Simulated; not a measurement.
Fe: the effect of functional

The system is Fe.

```xyz
1
Lattice="-1.4713 1.4713 1.4713 1.4713 -1.4713 1.4713 1.4713 1.4713 -1.4713" Properties=species:S:1:pos:R:3 pbc="T T T"
Fe    0.0000    0.0000    0.0000
```

The cell isn't the ideal one: volume scaled by 1.06.

Alike in all runs:

```yaml
Program: an electronic-structure code
Task: single point
Potentials_or_basis: all-electron LAPW, scalar-relativistic
Cutoff: 289 eV (chosen from the basis error)
Basis_error_allowed: 0.001 eV/atom
k_mesh: 13 × 13 × 13
Occupations: fermi-dirac, width 0.05 eV
Spin: collinear spin, ferromagnetic start
Starting_moments: "[3.0] μB"
```

**Question.** One run gave: pressure -29.8 GPa; moment 2.39 μB. Which functional did it use?
A. LDA
B. PBEsol
C. r2SCAN

**Answer.** A.

```tsv
functional	pressure (GPa)	moment (μB)
LDA	-29.8	2.39
PBEsol	-21.3	2.50
r2SCAN	-13.0	2.68
```

Wall-clock times: LDA single point, 6.4 s; PBEsol single point, 8.9 s; r2SCAN single point, 15 s. They ran on 2 threads of Arm Neoverse V1. The times give a sense of scale, and aren't a controlled comparison. The hosts were shared, and the program was a development build.
